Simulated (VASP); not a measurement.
Here is a VASP 6.6.1 calculation.

File POSCAR:

```
PbI2
1.0
    4.5550000000      0.0000000000      0.0000000000
   -2.2775000000      3.9447457142      0.0000000000
    0.0000000000      0.0000000000      6.9770000000
Pb I
1 2
Direct
    0.0000000000      0.0000000000      0.0000000000
    0.6666666667      0.3333333333      0.7350000000
    0.3333333333      0.6666666667      0.2650000000
```

File INCAR.step1:

```
SYSTEM = PbI2
PREC = Accurate
ENCUT = 520
EDIFF = 1E-6
ISMEAR = 0
SIGMA = 0.02
LREAL = .False.
LASPH = .True.
NELM = 100
ALGO = Normal
ISIF = 2
LWAVE = .False.
LCHARG = .True.
GGA = PS
NBANDS = 21
```

The input KPOINTS.step1:

```
regular mesh
0
Gamma
  8 8 4
  0 0 0
```

The input INCAR.step2:

```
SYSTEM = PbI2
PREC = Accurate
ENCUT = 520
EDIFF = 1E-6
ISMEAR = 0
SIGMA = 0.05
LREAL = .False.
LASPH = .True.
NELM = 100
ALGO = Normal
ISIF = 2
LWAVE = .False.
LCHARG = .False.
GGA = PS
NBANDS = 21
ICHARG = 11
```

The input KPOINTS.step2:

```
path GMKGALHA,LM,KH
20
line-mode
reciprocal
 0.0000000000  0.0000000000  0.0000000000  G
 0.5000000000  0.0000000000  0.0000000000  M

 0.5000000000  0.0000000000  0.0000000000  M
 0.3333333333  0.3333333333  0.0000000000  K

 0.3333333333  0.3333333333  0.0000000000  K
 0.0000000000  0.0000000000  0.0000000000  G

 0.0000000000  0.0000000000  0.0000000000  G
 0.0000000000  0.0000000000  0.5000000000  A

 0.0000000000  0.0000000000  0.5000000000  A
 0.5000000000  0.0000000000  0.5000000000  L

 0.5000000000  0.0000000000  0.5000000000  L
 0.3333333333  0.3333333333  0.5000000000  H

 0.3333333333  0.3333333333  0.5000000000  H
 0.0000000000  0.0000000000  0.5000000000  A

 0.5000000000  0.0000000000  0.5000000000  L
 0.5000000000  0.0000000000  0.0000000000  M

 0.3333333333  0.3333333333  0.0000000000  K
 0.3333333333  0.3333333333  0.5000000000  H
```

Potentials or basis: VASP PAW PBE potentials, release 64 (Pb_d, I).

Run with:

```console
$ cat potpaw_PBE.64/Pb_d/POTCAR potpaw_PBE.64/I/POTCAR > POTCAR
$ cp INCAR.step1 INCAR
$ cp KPOINTS.step1 KPOINTS
$ mpirun -np 1 vasp_std > vasp.out
$ cp INCAR.step2 INCAR
$ cp KPOINTS.step2 KPOINTS
$ mpirun -np 1 vasp_std > vasp.out
```

Q: Predict the band gap along the path.

A: 2.12 eV, direct.

Q: What does it give for the band gap on the k mesh?

A: 2.12 eV, direct.

Levels at the corners of the path, in eV from the valence-band top:
```
point  band 11  band 12  band 13  band 14  band 15  band 16  band 17  band 18
    Γ    -1.02    -0.93    -0.93    -0.71     2.37     3.31     3.31     6.24
    M    -2.11    -1.59    -0.77    -0.38     2.78     3.66     4.72     4.95
    M    -2.11    -1.59    -0.77    -0.38     2.78     3.66     4.72     4.95
    K    -2.35    -1.63    -1.63    -0.70     4.27     4.27     4.56     6.30
    K    -2.35    -1.63    -1.63    -0.70     4.27     4.27     4.56     6.30
    Γ    -1.02    -0.93    -0.93    -0.71     2.37     3.31     3.31     6.24
    Γ    -1.02    -0.93    -0.93    -0.71     2.37     3.31     3.31     6.24
    A    -1.16    -0.75    -0.75     0.00     2.12     3.12     3.12     6.29
    A    -1.16    -0.75    -0.75     0.00     2.12     3.12     3.12     6.29
    L    -1.75    -1.36    -1.14    -0.66     3.16     3.69     4.13     5.69
    L    -1.75    -1.36    -1.14    -0.66     3.16     3.69     4.13     5.69
    H    -2.70    -0.76    -0.76    -0.08     3.31     3.31     4.13     6.92
    H    -2.70    -0.76    -0.76    -0.08     3.31     3.31     4.13     6.92
    A    -1.16    -0.75    -0.75     0.00     2.12     3.12     3.12     6.29
    L    -1.75    -1.36    -1.14    -0.66     3.16     3.69     4.13     5.69
    M    -2.11    -1.59    -0.77    -0.38     2.78     3.66     4.72     4.95
    K    -2.35    -1.63    -1.63    -0.70     4.27     4.27     4.56     6.30
    H    -2.70    -0.76    -0.76    -0.08     3.31     3.31     4.13     6.92
```

Caveat: the log is that of the step along the path at fixed density, whose energy, stress, charges and moments have no meaning; spin-orbit coupling is left out, which as a rule narrows the gap of such compounds by several tenths of an eV.

Timing: the PBEsol band structure behind this (3 atoms in its input) needed 6.4 min of wall time on one MPI rank of Intel Xeon Platinum 8488C (Sapphire Rapids). The host was shared with other jobs.
